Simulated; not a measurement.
Ge2Mo: the effect of Hubbard term

Ge2Mo:

```
Mo Ge
1.0
    -1.66010    1.66010    4.09319
     1.66010   -1.66010    4.09319
     1.66010    1.66010   -4.09319
Mo Ge
1 2
Direct
  0.00000 0.00000 0.00000
  0.33833 0.33833 0.00000
  0.66167 0.66167 0.00000
```

The cell comes from a database or a generator and needn't be the stable form of this composition.

Alike in all runs:

* Program: an electronic-structure code
* Task: projected density of states
* Functional: PBEsol
* Potentials or basis: built-in PAW
* Cutoff: 420 eV (not typed: the program's choice for these potentials)
* k mesh: 11 × 11 × 11
* Occupations: fermi-dirac, width 0.05 eV
* Spin: no spin polarisation
* Hubbard projectors: ortho-atomic (the default)
* Double counting: fll (the default)

```csv
Hubbard term,pressure (GPa)
none,-2.3
Mo d U = 1 eV,-2.5
Mo d U = 2 eV,-2.7
Mo d U = 3 eV,-2.9
Mo d U = 4 eV,-2.9
Mo d U = 5 eV,-2.7
Mo d U = 6 eV,-2.3
Mo d U = 8 eV,?
```

Task: What does the run with Hubbard term Mo d U = 8 eV give?

Result: Pressure 0.2 GPa.

Worked out: A parabola through the other rows of the pressure, of slope 0.621 GPa per eV there, extrapolates to -1.4 GPa, against the run's 0.2.

Caveats: the PAW data sets come from PBE, with cores solved anew for the run's functional, which leaves a small shift of forces and pressure; U without spin polarisation on a metal has little footing (some runs); the U is typed as a test and isn't derived for this compound (some runs).

Timing: 8 timed runs behind this (inputs of 3 atoms) took 24 to 34 s of wall time each (median 33 s), on 2 threads of Intel Xeon at 2.5 GHz (Skylake/Cascade Lake). Launch command: `dft run input.yaml --threads 2 --pin off --max-ram 5632MiB --backend cpu --events-out ev --progress --plain --runs-dir out`. The hosts were shared, and the program was a development build.
